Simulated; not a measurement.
Wanted: the native input for a run.

| Property | Result |
| --- | --- |
| Task | relaxation of cell and atoms |
| Functional | PBE |
| Dispersion | D3(BJ) |
| Potentials or basis | built-in PAW |
| Cutoff | 420 eV (not typed: the program's choice for these potentials) |
| k mesh | 8 × 8 × 8 |
| Occupations | fermi-dirac, width 0.05 eV |
| Spin | no spin polarisation |

The system is ScCd.

```
Cd Sc
1.0
     3.52626    0.00000    0.00000
     0.00000    3.52626    0.00000
     0.00000    0.00000    3.52626
Cd Sc
1 1
Direct
  0.00000 0.00000 0.00000
  0.50000 0.50000 0.50000
```

The cell comes from a database or a generator and needn't be the stable form of this composition.

The input as run:

input.yaml

```yaml
crystal:
  lattice:
    - [3.52625559, 0.0, 0.0]
    - [0.0, 3.52625559, 0.0]
    - [0.0, 0.0, 3.52625559]
  atoms:
    - { symbol: Cd, position: [0.0, 0.0, 0.0] }
    - { symbol: Sc, position: [0.5, 0.5, 0.5] }
hamiltonian:
  xc: pbe
  pseudopotentials: { kind: paw }
  dispersion: d3bj
kpoints:
  mp_grid: { grid: [8, 8, 8] }
scf:
  occupations: { method: fermi_dirac, width: 0.05 }
output:
  forces: true
  stress: true
  eigenvalues: true
relax:
  f_tol: 0.01
  max_steps: 40
  cell: { stress_tol: 0.05 }
```

Potentials or basis: built-in PAW.

Launch:

```sh
$ dft run input.yaml --threads 2 --pin off --max-ram 5632MiB --backend cpu --events-out ev --progress --plain --runs-dir out
```

Results of the run:

- Relaxed volume: 21.22 Å³/atom
- Relaxed cell: a = 3.488 Å, b = 3.488 Å, c = 3.488 Å, α = 90.00°, β = 90.00°, γ = 90.00°
- Space group after relaxing (to 0.05 Å): Pm-3m (No. 221)
- Energy gained by relaxing: 5.1 meV/atom
- Ionic steps: 5
- Pressure after relaxing: 0.0 GPa
- Band gap on the k mesh: none (metal or under the smearing width)

Caveat: the plane-wave basis is chosen anew once the cell has moved, so the energies of steps on either side of that aren't comparable; pairwise dispersion overbinds metals, which lowers pressure and volume.

Wall time 4 s on 2 threads of Arm Neoverse V2 (shared host), peak memory 0.33 GiB.
